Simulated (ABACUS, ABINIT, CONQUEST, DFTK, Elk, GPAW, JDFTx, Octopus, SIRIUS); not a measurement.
CsAu: 9 runs at one level of theory

```xyz
2
Lattice="4.2580 0.0000 0.0000 0.0000 4.2580 0.0000 0.0000 0.0000 4.2580" Properties=species:S:1:pos:R:3 pbc="T T T"
Au    0.0000    0.0000    0.0000
Cs    2.1290    2.1290    2.1290
```

Alike in all runs: task single point; functional PBEsol; k mesh 6 × 6 × 6; occupations fermi-dirac, width 0.05 eV; no spin polarisation; no spin-orbit coupling. Pressure is positive in compression and, in plane waves, holds the error of the finite cutoff.

```
                                        program and potentials  plane-wave cutoff (eV)                                                                                 notes  band gap (eV)  pressure (GPa)
       CONQUEST, PseudoDojo NC PBEsol, DZP, grid cutoff 120 Ha                       -                                 atomic basis; 14 valence electrons an atom on average           0.80           -0.68
JDFTx, PseudoDojo-SR-PBEsol-0.4.1-standard with smoothed tails                    1034                                               14 valence electrons an atom on average           0.90           -0.90
   ABACUS, PseudoDojo NC SR 0.4.1 PBEsol standard, plane waves                    1034                                               14 valence electrons an atom on average           0.90           -0.90
            DFTK, PseudoDojo SR PBEsol 0.4.1 standard (PBEsol)                    1034                                               14 valence electrons an atom on average           0.90           -0.89
           Octopus, pseudodojo_pbesol (PseudoDojo 0.4, PBEsol)                       -                                               14 valence electrons an atom on average           0.90               -
               ABINIT, PseudoDojo NC SR PBEsol v0.4.1 standard                    1034                                               14 valence electrons an atom on average           0.90           -0.89
                         Elk, all-electron APW+lo, large basis                       -                                                                                     -           0.90               -
SIRIUS, PseudoDojo 0.4.1 PBEsol standard (scalar relativistic)                    1054                                               14 valence electrons an atom on average           0.90           -0.89
             GPAW, PAW data sets generated for this functional                     600  10 valence electrons an atom on average; this data set often lies off other programs           0.83           -0.73
```

The band gap spans 0.80 (CONQUEST, PseudoDojo NC PBEsol, DZP, grid cutoff 120 Ha) to 0.90 eV (Elk, all-electron APW+lo, large basis), with all-electron results at 0.90. The pressure spans -0.90 (ABACUS, PseudoDojo NC SR 0.4.1 PBEsol standard, plane waves) to -0.68 GPa (CONQUEST, PseudoDojo NC PBEsol, DZP, grid cutoff 120 Ha). The gap is indirect and read on the mesh alone. Rows in atomic bases carry the error of their basis and grid, which can be large.

The functional is the same throughout but for its coding, so the spread measures potentials, basis and numerics; runs on potential files found faulty are left out.

Cost: PBEsol single point in GPAW (2 atoms), 44 s on one thread. Each time covers all that its run computed. The hosts were shared, so the times are rough.
